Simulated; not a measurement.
# TiGeSb: a reaction energy, part 3 of 3

Aim: the energy of forming TiGeSb from TiGe2 and TiSb2. Each solid is relaxed by PAW and solved again at that cell by the other methods. Methods of the runs shown: PAW, LAPW and norm-conserving. Its runs: product relaxed (PAW); product (LAPW and norm-conserving); reactant 1 relaxed (PAW); reactant 1 (LAPW and norm-conserving); reactant 2 relaxed (PAW); reactant 2 (LAPW and norm-conserving).

DFT PBE; a database cell (COD).

**11. The log goes on: reactant 2 relaxed, PAW files**

The log, continued:

```text
SCF iter   2: F=—  HF=-30939.646625 eV  |F-HF|=—  |Δ(HF+E_count)|=   2.76e-5  Δρ=4.14e-5  dr2=5.91e-8  ethr=2.72e-10  ⟨swp⟩=2.0  Hψ=3340  notcnv=0
SCF iter   3: F=—  HF=-30939.646635 eV  |F-HF|=—  |Δ(HF+E_count)|=   9.81e-6  Δρ=4.49e-7  dr2=7.03e-11  ethr=7.03e-11  ⟨swp⟩=2.7  Hψ=4603  notcnv=0
iter 4 did not close the SCF: its close was put off for the readings that it lacked (scf_convergence_deferred on its scf_iter line)
SCF iter   4: F=-30939.646635 eV  HF=-30939.646635 eV  |F-HF|=7.28e-12  |Δ(HF+E_count)|=  1.24e-10  Δρ=1.24e-7  dr2=1.11e-11  ethr=1.00e-12  ⟨swp⟩=1.3  Hψ=3108  notcnv=0
iter 5 did not close the SCF: its close was put off for the readings that it lacked (scf_convergence_deferred on its scf_iter line)
SCF iter   5: F=-30939.646635 eV  HF=-30939.646635 eV  |F-HF|=1.46e-11  |Δ(HF+E_count)|=    0.00e0  Δρ=3.24e-8  dr2=1.30e-12  ethr=1.00e-12  ⟨swp⟩=1.0  Hψ=3009  notcnv=0
iter 6 did not close the SCF: its close was put off for the readings that it lacked (scf_convergence_deferred on its scf_iter line)
SCF iter   6: F=-30939.646635 eV  HF=-30939.646635 eV  |F-HF|=7.28e-12  |Δ(HF+E_count)|=  3.64e-12  Δρ=1.01e-8  dr2=1.99e-13  ethr=1.00e-12  ⟨swp⟩=1.0  Hψ=3009  notcnv=0
iter 7 did not close the SCF: its close was put off for the readings that it lacked (scf_convergence_deferred on its scf_iter line)
SCF iter   7: F=-30939.646635 eV  HF=-30939.646635 eV  |F-HF|=3.64e-12  |Δ(HF+E_count)|=  7.28e-12  Δρ=2.09e-9  dr2=5.30e-15  ethr=1.00e-12  ⟨swp⟩=1.0  Hψ=3009  notcnv=0
SCF iter   8: F=-30939.646635 eV  HF=-30939.646635 eV  |F-HF|=1.09e-11  |Δ(HF+E_count)|=  1.46e-11  Δρ=6.25e-10  dr2=5.88e-16  ethr=1.00e-12  ⟨swp⟩=2.0  Hψ=6841  notcnv=0
SCF 5 converged in 8 iterations: F = -30939.646635 eV  dr2 = 5.88e-16
relax step   5: F+E_penalty+E_count = -30939.64663463 eV  Δ(F+E_penalty+E_count) = -5.188e-4 eV  max|allowed force component| = 1.609e-3 eV/Å  Δτ_max = 0.0000 Å  P = -0.005 GPa  Ω = 131.364 Å³  stress off target by 9.41e-3 GPa  SCF on the basis re-selected at this cell (its energy is not comparable with the rows above)  (8 SCF iters)
basis re-selected at this cell: Δ(F+E_penalty+E_count) = -5.188e-4 eV, ΔP = -0.003 GPa vs the last step (what re-selecting the basis moved, of the pressure what is left beyond the Pulay correction that the steps carried, after the strain that the cell walked since its last selection, with what the two solves' SCF thresholds leave and, on support functions, any second-order correction that the steps lacked; it is no measure of the basis error at this ecutwfc). This SCF's stress stands 9.41e-3 GPa from its target on what of the cell is left free (relax.cell.stress_tol is 5.00e-2 GPa) and its largest allowed force component is 1.61e-3 eV/Å (relax.f_tol is 5.00e-3 eV/Å): within both
SCF converged after 8 iterations
Free energy (F): -30939.646635 eV
Harris-Foulkes:  -30939.646635 eV  (|F-HF|=1.09e-11)
Internal energy: -30939.633341 eV  (E = F + TS)
E sigma→0 (E₀):  -30939.639988 eV
Entropy (-TS):   -0.013293 eV (-2.216 meV/atom)
Fermi energy:    13.373843 eV
--- Per-component energies (eV) ---
  E_band       = -793.240968
  E_kinetic    = 1378.436868
  E_local      = -7107.859351  (includes V_loc(G=0)·N_el)
  E_nonlocal   = 1470.785223
  E_hartree    = 3214.078458
  E_xc         = -751.733120
  E_vxc        = -633.405210  (∫ρ·V_xc dr)
  E_paw        = -20402.412199  (= ΣΔE_a)
  E_vpaw       = -2329.355654  (= ΣTr[D̂ρ^β])
  E_aug_tail   = 0.000242  (compensation charges beyond the density's cutoff)
  E_ewald      = -8740.929461
  E_smearing   = -0.013293  (= −TS)
  E_closure    = -0.000000  (closes the sum)
  Σ components = -30939.646635   (vs F -30939.646635, Δ=0.00e0)
--- Forces (eV/Å), atoms counted from 1 ---
  atom   1  Ti     0.00000000    -0.00000000     0.00000000
  atom   2  Ti    -0.00000000     0.00000000     0.00000000
  atom   3  Sb     0.00160910     0.00160910     0.00000000
  atom   4  Sb    -0.00160910     0.00160910     0.00000000
  atom   5  Sb    -0.00160910    -0.00160910     0.00000000
  atom   6  Sb     0.00160910    -0.00160910     0.00000000
  max |Σ_I F_I| component: 7.26e-18 eV/Å
--- Stress (GPa, compression-positive) ---
       -0.009409       0.000000      -0.000000
        0.000000      -0.009409       0.000000
       -0.000000       0.000000       0.002501
  P = ⅓ Tr σ = -0.0054 GPa (-0.054 kbar)
--- Band table (eV; the first three rows and the last of 59) ---
  k-point 0: bands = ["-43.6633", "-43.6216", "-20.0558", "-19.9895", "-19.9895", "-19.9465", "-19.9465", "-19.6907", "-15.7512", "-15.7449", "-15.7059", "-15.6673", "-15.6673", "-15.6635", "-15.6606", "-15.6606", "-15.6409", "-15.6145", "-15.6130", "-15.6130", "-15.6103", "-15.6103", "-15.6088", "-15.6031", "-15.5985", "-15.5827", "-15.5618", "-15.5618", "0.7690", "4.6398", "5.5772", "5.5772", "8.7441", "9.3867", "9.3867", "9.7622", "9.9600", "10.4280", "10.4280", "10.9374", "11.7600", "12.5059", "13.7352", "14.1657", "14.7305", "14.7305", "15.1343", "15.1343", "15.2349", "15.7264", "16.9326"]
  k-point 1: bands = ["-43.6633", "-43.6216", "-20.0560", "-19.9900", "-19.9894", "-19.9468", "-19.9463", "-19.6909", "-15.7521", "-15.7458", "-15.7089", "-15.6727", "-15.6676", "-15.6598", "-15.6593", "-15.6555", "-15.6392", "-15.6190", "-15.6142", "-15.6114", "-15.6098", "-15.6083", "-15.6072", "-15.6027", "-15.5978", "-15.5852", "-15.5622", "-15.5607", "0.8672", "4.5339", "5.2973", "5.5910", "8.8771", "9.0777", "9.4302", "9.5506", "10.2429", "10.6576", "10.9190", "10.9586", "11.6493", "12.4072", "13.9680", "14.3061", "14.5842", "14.8569", "15.0418", "15.1384", "15.3097", "15.7101", "16.6354"]
  k-point 2: bands = ["-43.6633", "-43.6216", "-20.0565", "-19.9911", "-19.9889", "-19.9476", "-19.9460", "-19.6912", "-15.7545", "-15.7468", "-15.7154", "-15.6762", "-15.6683", "-15.6581", "-15.6573", "-15.6468", "-15.6348", "-15.6239", "-15.6158", "-15.6141", "-15.6084", "-15.6050", "-15.6041", "-15.5988", "-15.5964", "-15.5903", "-15.5634", "-15.5592", "1.1523", "4.1844", "4.7367", "5.6248", "8.9224", "9.1203", "9.5508", "9.6883", "9.8872", "10.8790", "11.3790", "11.5717", "11.7234", "12.2029", "14.0517", "14.3203", "14.8310", "15.0711", "15.1090", "15.1875", "15.4887", "15.8084", "16.2564"]
  k-point 58: bands = ["-43.6632", "-43.6216", "-20.0585", "-19.9914", "-19.9914", "-19.9478", "-19.9478", "-19.6925", "-15.7604", "-15.7556", "-15.7305", "-15.7056", "-15.6479", "-15.6479", "-15.6424", "-15.6424", "-15.6277", "-15.6277", "-15.6212", "-15.6105", "-15.6084", "-15.6084", "-15.5933", "-15.5902", "-15.5891", "-15.5840", "-15.5678", "-15.5678", "3.0343", "3.7270", "3.7270", "3.9181", "7.3771", "7.6587", "10.2233", "10.2233", "10.9138", "11.4177", "12.6679", "12.8425", "12.8924", "13.9471", "13.9471", "14.0057", "14.1190", "15.2974", "15.2974", "15.5412", "15.5412", "15.9062", "16.6630"]
--- Relaxed structure (4 steps of the walk, 3 accepted, 1 SCFs on fresh bases) ---
  F+E_penalty+E_count = -30939.64663463 eV   max|allowed force component| = 1.609e-3 eV/Å   (the final SCF, on the basis selected at the relaxed cell)
  cell:  # Å, volume = 131.3637 Å³
    - [-3.3630200423866987, 3.3630200423866987, 2.9037326790802123]
    - [3.3630200423866987, -3.3630200423866987, 2.9037326790802123]
    - [3.3630200423866987, 3.3630200423866987, -2.9037326790802123]
  atoms:
    - { symbol: Ti, position: [0.25, 0.25, -4.3411498397817896e-20] }
    - { symbol: Ti, position: [0.75, 0.75, -4.3411498397817926e-20] }
    - { symbol: Sb, position: [0.6526539986613706, 0.15265399866137053, 0.8053079973227409] }
    - { symbol: Sb, position: [0.15265399866137047, 0.34734600133862953, 0.5] }
    - { symbol: Sb, position: [0.3473460013386296, 0.8473460013386295, 0.19469200267725903] }
    - { symbol: Sb, position: [0.8473460013386296, 0.6526539986613706, 0.5] }
```

Wall time 66 s (2 threads of Arm Neoverse V1, shared host); peak memory 0.62 GiB.

The steps of the relaxation:

| step | energy from step 1 (eV/cell) | largest force component (eV/Å) | pressure (GPa) | volume (Å³) |
| --- | --- | --- | --- | --- |
| 1 | 0.0000 | 0.1186 | 1.82 | 129.03 |
| 2x | 0.0178 | 0.1947 | -2.09 | 134.60 |
| 3 | -0.0200 | 0.0081 | 0.03 | 131.32 |
| 4 | -0.0201 | 0.0016 | 0.00 | 131.36 |
| 5 | -0.0206 | 0.0016 | -0.01 | 131.36 |

Step 1 is the start. Step 5 repeats the geometry before on a plane-wave basis chosen anew for that cell, so the energy can jump there without any move; the table keeps such jumps. 1 step was tried and not accepted (marked x).

| input's cell | before | after | change |
| --- | --- | --- | --- |
| a (Å) | 5.535 | 5.572 | +0.7 % |
| b (Å) | 5.535 | 5.572 | +0.7 % |
| c (Å) | 5.535 | 5.572 | +0.7 % |
| α (°) | 106.03 | 105.76 | -0.28° |
| β (°) | 106.03 | 105.76 | -0.28° |
| γ (°) | 116.59 | 117.19 | +0.60° |
| volume (Å³/atom) | 21.51 | 21.89 | +1.8 % |

The largest move, 0.01 Å, apart from the change of the cell, is shared by several atoms, Sb6 among them.

Read from it: pressure -0.01 GPa; no gap.

**12. Reactant 2, LAPW**

Contents of input.yaml:

```yaml
crystal:
  lattice:
    - [-3.3630200424, 3.3630200424, 2.9037326791]
    - [3.3630200424, -3.3630200424, 2.9037326791]
    - [3.3630200424, 3.3630200424, -2.9037326791]
  atoms:
    - { symbol: Ti, position: [0.25, 0.25, 0.0] }
    - { symbol: Ti, position: [0.75, 0.75, 0.0] }
    - { symbol: Sb, position: [0.6526539987, 0.1526539987, 0.8053079973] }
    - { symbol: Sb, position: [0.1526539987, 0.3473460013, 0.5] }
    - { symbol: Sb, position: [0.3473460013, 0.8473460013, 0.1946920027] }
    - { symbol: Sb, position: [0.8473460013, 0.6526539987, 0.5] }
kpoints:
  mp_grid: { grid: [8, 8, 8] }
scf:
  occupations: { method: fermi_dirac, width: 0.05 }
hamiltonian:
  xc: pbe
  pseudopotentials: { kind: all_electron, lapw: { basis_error: 0.0005 } }
output:
  forces: true
  stress: true
  eigenvalues: true
```

On the command line:

```
$ dft run input.yaml --threads 2 --pin off --max-ram 5120MiB --backend cpu --events-out ev --progress --plain --runs-dir out
```

The program printed (excerpt; [...] marks lines left out):

```text
LAPW: plane waves up to 8.089 Å⁻¹, error target 5.0e-4 eV per atom; small_component_spin mean_spin; Ti in spheres of 1.452 Å, 12 of its electrons in bands, Dirac shells []; Sb in spheres of 1.452 Å, 23 of its electrons in bands, Dirac shells []
[...]
[... 2 set-up lines as earlier in the session ...]
[...]
  atom   3  Sb     0.00153592     0.00153592     0.00000000
  atom   4  Sb    -0.00153592     0.00153592    -0.00000000
  atom   5  Sb    -0.00153592    -0.00153592     0.00000000
  atom   6  Sb     0.00153592    -0.00153592     0.00000000
[...]
--- Stress (GPa, compression-positive) ---
       -0.008485       0.000000       0.000000
        0.000000      -0.008485      -0.000000
        0.000000      -0.000000       0.000244
  P = ⅓ Tr σ = -0.0056 GPa (-0.056 kbar)
--- Band table (eV; the first three rows and the last of 59) ---
[...]
```

Wall time 97 s (2 threads of Arm Neoverse V1, shared host); peak memory 1.1 GiB.

Read from it: pressure -0.01 GPa; no gap.

**13. Reactant 2, norm-conserving**

input.yaml: that of step 12 with these lines changed.

```diff
@@ -18,3 +18,3 @@
   xc: pbe
-  pseudopotentials: { kind: all_electron, lapw: { basis_error: 0.0005 } }
+  pseudopotentials: { kind: nc }
 output:
```

On the command line:

```
$ dft run input.yaml --threads 2 --pin off --max-ram 5120MiB --backend cpu --events-out ev --progress --plain --runs-dir out
```

The program printed (excerpt; [...] marks lines left out):

```text
[...]
[... 4 set-up lines as earlier in the session ...]
[...]
Crystal: 6 atoms, lattice volume = 131.364 Å³
Basis set: ecut = 1155 eV, 11825 PW (Γ), exchange–correlation on 128×128×128 points (8 copies of the dense FFT grid, shifted against one another)
[...]
  atom   3  Sb     0.00163907     0.00163907     0.00000000
  atom   4  Sb    -0.00163907     0.00163907    -0.00000000
  atom   5  Sb    -0.00163907    -0.00163907     0.00000000
  atom   6  Sb     0.00163907    -0.00163907     0.00000000
[...]
--- Stress (GPa, compression-positive) ---
        0.023972      -0.000000       0.000000
       -0.000000       0.023972       0.000000
        0.000000       0.000000       0.038205
  P = ⅓ Tr σ = 0.0287 GPa (0.287 kbar)
--- Band table (eV; the first three rows and the last of 59) ---
[...]
```

Run time: 1.9 min. Hardware: 2 threads of Arm Neoverse V1, shared host; peak memory 1.3 GiB.

Read from it: pressure 0.03 GPa; no gap.

**14. Side by side**

| solid | method | atoms | volume (Å³/atom) | energy at zero smearing (eV/cell) | gap (eV) |
| --- | --- | --- | --- | --- | --- |
| TiGeSb | PAW | 6 | 19.124 | -26560.8396 | none |
| TiGeSb | LAPW | 6 | 19.124 | -513438.2224 | none |
| TiGeSb | norm-conserving | 6 | 19.124 | -13261.2393 | none |
| TiGe2 | PAW | 6 | 16.151 | -22181.8051 | none |
| TiGe2 | LAPW | 6 | 16.151 | -274934.4296 | none |
| TiGe2 | norm-conserving | 6 | 16.151 | -12961.4358 | none |
| TiSb2 | PAW | 6 | 21.894 | -30939.6400 | none |
| TiSb2 | LAPW | 6 | 21.894 | -751941.7820 | none |
| TiSb2 | norm-conserving | 6 | 21.894 | -13560.8113 | none |

One cell of TiGeSb (6 atoms) takes 1/2 cells of TiGe2 and 1/2 of TiSb2.

**15. Summary of results**

The summary covers parts 1 to 3.

| quantity | value |
| --- | --- |
| reaction energy (LAPW) | -19.4 meV/atom |
| reaction energy (PAW) | -19.5 meV/atom |
| reaction energy (norm-conserving) | -19.3 meV/atom |

**Reading.** By LAPW the reaction energy is -19 meV/atom, so TiGeSb is stable against this pair. The methods span 0.2 meV/atom. Zero temperature, no vibrations, and no other products considered. Spin-orbit coupling is left out, though the cell holds Sb; in elements this heavy it can shift bands and gaps by tenths of an eV.
